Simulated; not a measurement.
## SrGaGeH: strain and displacement

```
Sr Ga Ge H
1.0
     4.22210    0.00000    0.00000
    -2.11105    3.65645    0.00000
     0.00000    0.00000    4.96910
Sr Ga Ge H
1 1 1 1
Direct
  0.00000 0.00000 0.00000
  0.66667 0.33333 0.55850
  0.33333 0.66667 0.44020
  0.66667 0.33333 0.90560
```

Atoms are numbered in the order listed.

The cell is COD entry 4124013, as deposited and not checked against the literature; nothing was relaxed.

Computed with an electronic-structure code, DFT, PBEsol, all-electron LAPW, scalar-relativistic.

Sampling and basis: a Γ-centred 8×8×6 k mesh, Fermi–Dirac smearing of 0.03 eV, basis error target 1 meV/atom, no spin polarisation.

The unchanged cell is at -1.31 GPa.

Semilocal functionals give too small gaps.

x, y and z are the Cartesian axes of the cell as listed; fractional coordinates follow a strain, and an engineering shear is twice the off-diagonal strain component.

Problem. One change gave: energy change +2 meV/atom; stress change (xx, yy, zz, yz, xz, xy) -0.31, 0.39, 0.05, 0.80, 0.46, 0.76 GPa, compression positive; change of the force on Ge3 (0.004, -0.063, 0.001) eV/Å; gap on the k mesh 0.42 → 0.35 eV. Which change was it?
A. equal xy, yz and zx engineering shear strains of -2 %
B. equal xy, yz and zx engineering shear strains of +2 %
C. equal xy, yz and zx engineering shear strains of +1 %
D. equal xy, yz and zx engineering shear strains of -1 %

Solution. A. For equal xy, yz and zx engineering shear strains of -1 %: energy change under 1 meV/atom; stress change (xx, yy, zz, yz, xz, xy) -0.16, 0.18, 0.01, 0.40, 0.23, 0.38 GPa, compression positive; change of the force on Ge3 (0.003, -0.032, 0.000) eV/Å; gap on the k mesh 0.42 → 0.41 eV. For equal xy, yz and zx engineering shear strains of +1 %: energy change under 1 meV/atom; stress change (xx, yy, zz, yz, xz, xy) 0.17, -0.15, 0.01, -0.39, -0.23, -0.38 GPa, compression positive; change of the force on Ge3 (-0.004, 0.032, 0.000) eV/Å; gap on the k mesh 0.42 → 0.41 eV. For equal xy, yz and zx engineering shear strains of +2 %: energy change +2 meV/atom; stress change (xx, yy, zz, yz, xz, xy) 0.35, -0.27, 0.05, -0.78, -0.46, -0.76 GPa, compression positive; change of the force on Ge3 (-0.009, 0.065, 0.000) eV/Å; gap on the k mesh 0.42 → 0.37 eV.

Cost: 5 timed runs behind this (inputs of 4 atoms) took 2.8 to 7.5 min of wall time each (median 7.4 min), on one thread of Arm Neoverse V2. Launch command: `dft run input.yaml --threads 1 --pin off --max-ram 4096MiB --backend cpu --events-out ev --progress --plain --runs-dir out`. The hosts were shared, so the times are rough. The program was a development build.
